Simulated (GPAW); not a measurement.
# GaP (P6_3mc) in GPAW: convergence with k mesh

Aim: find how far k mesh must go before the results for GaP settle, at PBE. This setting moves, with any that are tied to it; all else stays.

Program: GPAW 26.7.0. These are calculated values, not measurements. Logs are shortened: lines on timing, memory, paths and dates and some standing lists are left out, and cuts for length are marked. The log counts tension as positive stress, the text compression.

## 1. The crystal as given

Symmetry: P6_3mc, No. 186, hexagonal system. The conventional cell has a = 3.842 Å, b = 3.842 Å, c = 6.333 Å, α = 90.00°, β = 90.00°, γ = 120.00°. Ga (site symmetry 3m) is surrounded by 4 P at 2.36 to 2.37 Å. Around P (site symmetry 3m) lie 4 Ga at 2.36 to 2.37 Å.

Measurements of this composition are mostly on another form, of space group No. 216.

## 2. With k mesh 2 × 2 × 1

The input, run.py:

```python
import numpy as np
from ase.io import read
from ase.units import Bohr, Ha
from gpaw import GPAW, PW
from gpaw.hybrids.energy import non_self_consistent_energy
from gpaw.xc.rpa import RPACorrelation

atoms = read('GaP.xyz')

for x in [1.0]:
    ecuts = np.array([76.8, 96.0, 120])
    a = atoms.copy()
    a.set_cell(atoms.cell * x**(1 / 3), scale_atoms=True)
    calc = GPAW(mode=PW(400),
                xc='PBE',
                kpts={'size': (2, 2, 1), 'gamma': True},
                occupations={'name': 'fermi-dirac', 'width': 0.001},
                nbands=18,
                convergence={'density': 1e-06},
                maxiter=150,
                txt=f'gs-{x:.2f}.txt')
    a.calc = calc
    dft = a.get_potential_energy(force_consistent=True)
    calc.write(f'gs-{x:.2f}.gpw')
    exx = non_self_consistent_energy(calc, 'EXX').sum()
    calc.diagonalize_full_hamiltonian(nbands=int(a.get_volume() / Bohr**3 * (ecuts[-1] / Ha)**1.5 * 2**0.5 / 3 / np.pi**2 * 1.15) + 30)
    calc.write(f'full-{x:.2f}.gpw', mode='all')
    ec = RPACorrelation(f'full-{x:.2f}.gpw', ecut=ecuts, nfrequencies=16, skip_gamma=False, txt=f'rpa-{x:.2f}.txt').calculate()
    slope, ec_inf = np.polyfit(ecuts**-1.5, ec, 1)
    print(f'V = {a.get_volume():.4f} A^3: DFT {dft:.5f}, EXX {exx:.5f}, correlation', *ec.round(5), f'extrapolated {ec_inf:.5f}, total {exx + ec_inf:.5f} eV', flush=True)
```

The input, GaP.xyz:

```xyz
4
Lattice="3.8417188846 0.0000000000 0.0000000000 -1.9208594423 3.3270261483 0.0000000000 0.0000000000 0.0000000000 6.3329327300" Properties=species:S:1:pos:R:3 pbc="T T T"
Ga    -0.0000000002      2.2180174323      0.0003450815
Ga     1.9208594425      1.1090087160      3.1668114465
P     -0.0000000002      2.2180174323      2.3681717595
P      1.9208594425      1.1090087160      5.5346381245
```

Potentials or basis: GPAW PAW data sets (gpaw-data 1.2.1), pw.

The run is started by

```bash
> OMP_NUM_THREADS=1 python run.py
```

The program printed:

```text
Using integrator: PointIntegrator
FrequencyDescriptor(from 0.000+0.001j to 0.000+800.000j eV, 16 points)
Nonperiodic BCs:  [False False False]
Using integrator: PointIntegrator
FrequencyDescriptor(from 0.000+0.001j to 0.000+800.000j eV, 16 points)
Nonperiodic BCs:  [False False False]
Integrating chi0 body.

Symmetries of q_c:
    Direct symmetries (Uq -> q): 6
    Indirect symmetries (TUq -> q): 6
In total 12 allowed symmetries.

  ( 1  1  0)  ( 1  0  0)  ( 0  1  0)  ( 0 -1  0)  (-1  0  0)  (-1 -1  0)
  ( 0 -1  0)  ( 0  1  0)  (-1 -1  0)  (-1  0  0)  ( 1  1  0)  ( 1  0  0)
  ( 0  0  1)  ( 0  0  1)  ( 0  0  1)  ( 0  0  1)  ( 0  0  1)  ( 0  0  1)

  (-1 -1  0)  (-1  0  0)  ( 0 -1  0)  ( 0  1  0)  ( 1  0  0)  ( 1  1  0)
  ( 0  1  0)  ( 0 -1  0)  ( 1  1  0)  ( 1  0  0)  (-1 -1  0)  (-1  0  0)
  ( 0  0 -1)  ( 0  0 -1)  ( 0  0 -1)  ( 0  0 -1)  ( 0  0 -1)  ( 0  0 -1)

2 groups of equivalent kpoints. 50.0% reduction.

Integral kind: hermitian response function
Integrating chi0 head and wings.

Symmetries of q_c:
    Direct symmetries (Uq -> q): 6
    Indirect symmetries (TUq -> q): 6
In total 12 allowed symmetries.

  ( 1  1  0)  ( 1  0  0)  ( 0  1  0)  ( 0 -1  0)  (-1  0  0)  (-1 -1  0)
  ( 0 -1  0)  ( 0  1  0)  (-1 -1  0)  (-1  0  0)  ( 1  1  0)  ( 1  0  0)
  ( 0  0  1)  ( 0  0  1)  ( 0  0  1)  ( 0  0  1)  ( 0  0  1)  ( 0  0  1)

  (-1 -1  0)  (-1  0  0)  ( 0 -1  0)  ( 0  1  0)  ( 1  0  0)  ( 1  1  0)
  ( 0  1  0)  ( 0 -1  0)  ( 1  1  0)  ( 1  0  0)  (-1 -1  0)  (-1  0  0)
  ( 0  0 -1)  ( 0  0 -1)  ( 0  0 -1)  ( 0  0 -1)  ( 0  0 -1)  ( 0  0 -1)

2 groups of equivalent kpoints. 50.0% reduction.

Integral kind: hermitian response function wings
Integrating chi0 body.

Symmetries of q_c:
    Direct symmetries (Uq -> q): 6
    Indirect symmetries (TUq -> q): 6
In total 12 allowed symmetries.

  ( 1  1  0)  ( 1  0  0)  ( 0  1  0)  ( 0 -1  0)  (-1  0  0)  (-1 -1  0)
  ( 0 -1  0)  ( 0  1  0)  (-1 -1  0)  (-1  0  0)  ( 1  1  0)  ( 1  0  0)
  ( 0  0  1)  ( 0  0  1)  ( 0  0  1)  ( 0  0  1)  ( 0  0  1)  ( 0  0  1)

  (-1 -1  0)  (-1  0  0)  ( 0 -1  0)  ( 0  1  0)  ( 1  0  0)  ( 1  1  0)
  ( 0  1  0)  ( 0 -1  0)  ( 1  1  0)  ( 1  0  0)  (-1 -1  0)  (-1  0  0)
  ( 0  0 -1)  ( 0  0 -1)  ( 0  0 -1)  ( 0  0 -1)  ( 0  0 -1)  ( 0  0 -1)

2 groups of equivalent kpoints. 50.0% reduction.

Integral kind: hermitian response function
Integrating chi0 head and wings.

Symmetries of q_c:
    Direct symmetries (Uq -> q): 6
    Indirect symmetries (TUq -> q): 6
In total 12 allowed symmetries.

  ( 1  1  0)  ( 1  0  0)  ( 0  1  0)  ( 0 -1  0)  (-1  0  0)  (-1 -1  0)
  ( 0 -1  0)  ( 0  1  0)  (-1 -1  0)  (-1  0  0)  ( 1  1  0)  ( 1  0  0)
  ( 0  0  1)  ( 0  0  1)  ( 0  0  1)  ( 0  0  1)  ( 0  0  1)  ( 0  0  1)

  (-1 -1  0)  (-1  0  0)  ( 0 -1  0)  ( 0  1  0)  ( 1  0  0)  ( 1  1  0)
  ( 0  1  0)  ( 0 -1  0)  ( 1  1  0)  ( 1  0  0)  (-1 -1  0)  (-1  0  0)
  ( 0  0 -1)  ( 0  0 -1)  ( 0  0 -1)  ( 0  0 -1)  ( 0  0 -1)  ( 0  0 -1)

2 groups of equivalent kpoints. 50.0% reduction.

Integral kind: hermitian response function wings
Integrating chi0 body.

Symmetries of q_c:
    Direct symmetries (Uq -> q): 6
    Indirect symmetries (TUq -> q): 6
In total 12 allowed symmetries.

  ( 1  1  0)  ( 1  0  0)  ( 0  1  0)  ( 0 -1  0)  (-1  0  0)  (-1 -1  0)
  ( 0 -1  0)  ( 0  1  0)  (-1 -1  0)  (-1  0  0)  ( 1  1  0)  ( 1  0  0)
  ( 0  0  1)  ( 0  0  1)  ( 0  0  1)  ( 0  0  1)  ( 0  0  1)  ( 0  0  1)

  (-1 -1  0)  (-1  0  0)  ( 0 -1  0)  ( 0  1  0)  ( 1  0  0)  ( 1  1  0)
  ( 0  1  0)  ( 0 -1  0)  ( 1  1  0)  ( 1  0  0)  (-1 -1  0)  (-1  0  0)
  ( 0  0 -1)  ( 0  0 -1)  ( 0  0 -1)  ( 0  0 -1)  ( 0  0 -1)  ( 0  0 -1)

2 groups of equivalent kpoints. 50.0% reduction.

Integral kind: hermitian response function
Integrating chi0 head and wings.

Symmetries of q_c:
    Direct symmetries (Uq -> q): 6
    Indirect symmetries (TUq -> q): 6
In total 12 allowed symmetries.

  ( 1  1  0)  ( 1  0  0)  ( 0  1  0)  ( 0 -1  0)  (-1  0  0)  (-1 -1  0)
  ( 0 -1  0)  ( 0  1  0)  (-1 -1  0)  (-1  0  0)  ( 1  1  0)  ( 1  0  0)
  ( 0  0  1)  ( 0  0  1)  ( 0  0  1)  ( 0  0  1)  ( 0  0  1)  ( 0  0  1)

  (-1 -1  0)  (-1  0  0)  ( 0 -1  0)  ( 0  1  0)  ( 1  0  0)  ( 1  1  0)
  ( 0  1  0)  ( 0 -1  0)  ( 1  1  0)  ( 1  0  0)  (-1 -1  0)  (-1  0  0)
  ( 0  0 -1)  ( 0  0 -1)  ( 0  0 -1)  ( 0  0 -1)  ( 0  0 -1)  ( 0  0 -1)

2 groups of equivalent kpoints. 50.0% reduction.

Integral kind: hermitian response function wings
Integrating chi0 body.

Symmetries of q_c:
    Direct symmetries (Uq -> q): 2
    Indirect symmetries (TUq -> q): 2
In total 4 allowed symmetries.

  ( 1  0  0)  ( 0 -1  0)  (-1  0  0)  ( 0  1  0)
  ( 0  1  0)  (-1  0  0)  ( 0 -1  0)  ( 1  0  0)
  ( 0  0  1)  ( 0  0  1)  ( 0  0 -1)  ( 0  0 -1)

3 groups of equivalent kpoints. 25.0% reduction.

Integral kind: hermitian response function
Integrating chi0 body.

Symmetries of q_c:
    Direct symmetries (Uq -> q): 2
    Indirect symmetries (TUq -> q): 2
In total 4 allowed symmetries.

  ( 1  0  0)  ( 0 -1  0)  (-1  0  0)  ( 0  1  0)
  ( 0  1  0)  (-1  0  0)  ( 0 -1  0)  ( 1  0  0)
  ( 0  0  1)  ( 0  0  1)  ( 0  0 -1)  ( 0  0 -1)

3 groups of equivalent kpoints. 25.0% reduction.

Integral kind: hermitian response function
Integrating chi0 body.

Symmetries of q_c:
    Direct symmetries (Uq -> q): 2
    Indirect symmetries (TUq -> q): 2
In total 4 allowed symmetries.

  ( 1  0  0)  ( 0 -1  0)  (-1  0  0)  ( 0  1  0)
  ( 0  1  0)  (-1  0  0)  ( 0 -1  0)  ( 1  0  0)
  ( 0  0  1)  ( 0  0  1)  ( 0  0 -1)  ( 0  0 -1)

3 groups of equivalent kpoints. 25.0% reduction.

Integral kind: hermitian response function
```

Run time: 35 s. Hardware: 1 thread of Arm Neoverse N1, shared host; peak memory 0.33 GiB.

What came out:

```yaml
Free_energy: -16.1168 eV
Band_gap_on_the_k_mesh_mean-field_level: 1.28 eV, direct
RPA_total_energy_per_cell: 60.650 eV
```

## 3. With k mesh 3 × 3 × 2

run.py, as its differences from that of step 2:

```diff
@@ -15,3 +15,3 @@
                 xc='PBE',
-                kpts={'size': (2, 2, 1), 'gamma': True},
+                kpts={'size': (3, 3, 2), 'gamma': True},
                 occupations={'name': 'fermi-dirac', 'width': 0.001},
```

GaP.xyz is that of step 2.

Potentials or basis: GPAW PAW data sets (gpaw-data 1.2.1), pw.

The run is started by

```bash
> OMP_NUM_THREADS=1 python run.py
```

Wall time 2.3 min (1 thread of Arm Neoverse N1, shared host); peak memory 0.36 GiB.

Results:

* Free energy: -17.5348 eV
* Band gap on the k mesh, mean-field level: 1.37 eV, direct
* RPA total energy per cell: 62.870 eV

## 4. With k mesh 4 × 4 × 2

run.py, as its differences from that of step 3:

```diff
@@ -15,3 +15,3 @@
                 xc='PBE',
-                kpts={'size': (3, 3, 2), 'gamma': True},
+                kpts={'size': (4, 4, 2), 'gamma': True},
                 occupations={'name': 'fermi-dirac', 'width': 0.001},
```

GaP.xyz is that of step 3.

The run is started by

```bash
> OMP_NUM_THREADS=1 python run.py
```

It took 4.4 min on 1 thread of Arm Neoverse N1, shared host; peak memory 0.38 GiB.

Results:

```
Free energy                              : -17.9060 eV
Band gap on the k mesh, mean-field level : 1.40 eV, direct
RPA total energy per cell                : 62.829 eV
```

## 5. With k mesh 5 × 5 × 3

run.py, as its differences from that of step 4:

```diff
@@ -15,3 +15,3 @@
                 xc='PBE',
-                kpts={'size': (4, 4, 2), 'gamma': True},
+                kpts={'size': (5, 5, 3), 'gamma': True},
                 occupations={'name': 'fermi-dirac', 'width': 0.001},
```

GaP.xyz is that of step 4.

The run is started by

```bash
> OMP_NUM_THREADS=1 python run.py
```

It took 15 min on 1 thread of Arm Neoverse N1, shared host; peak memory 0.45 GiB.

What came out:

| Quantity | Value |
| --- | --- |
| Free energy | -17.9859 eV |
| Band gap on the k mesh, mean-field level | 1.41 eV, direct |
| RPA total energy per cell | 62.932 eV |

## 6. With k mesh 6 × 6 × 3

run.py, as its differences from that of step 5:

```diff
@@ -15,3 +15,3 @@
                 xc='PBE',
-                kpts={'size': (5, 5, 3), 'gamma': True},
+                kpts={'size': (6, 6, 3), 'gamma': True},
                 occupations={'name': 'fermi-dirac', 'width': 0.001},
```

GaP.xyz is that of step 5.

Potentials or basis: GPAW PAW data sets (gpaw-data 1.2.1), pw.

The run is started by

```bash
> OMP_NUM_THREADS=1 python run.py
```

Run time: 29 min. Hardware: 1 thread of Arm Neoverse N1, shared host; peak memory 0.5 GiB.

Results:

| Quantity | Value |
| --- | --- |
| Free energy | -18.0173 eV |
| Band gap on the k mesh, mean-field level | 1.41 eV, direct |
| RPA total energy per cell | 62.951 eV |

## 7. Summary

```
   k mesh  energy less the tightest run, at zero smearing (meV/atom)  gap on the mesh (eV)  CPU time (s)  peak memory (GiB)
2 × 2 × 1                                                     475.11                 1.284            35               0.33
3 × 3 × 2                                                     120.63                 1.371           140               0.36
4 × 4 × 2                                                      27.81                 1.399           260               0.38
5 × 5 × 3                                                       7.83                 1.408           900               0.45
6 × 6 × 3                                                       0.00                 1.412          1700                0.5
```

Against the tightest run, the gap on the mesh stays within 0.01 eV from 5 × 5 × 3 on. Not settled before the last step: the energy (to 1 meV/atom). Meshes of other sizes hit other points, so gaps and Fermi surfaces needn't settle smoothly. The tightest run that finished is the yardstick and may itself not be fully converged.

Caveats: the long-wavelength limit can be off by a per cent or two; the response cutoff is short for absolute correlation energies; an odd mesh through Γ misses points on the zone boundary, where band edges often lie.
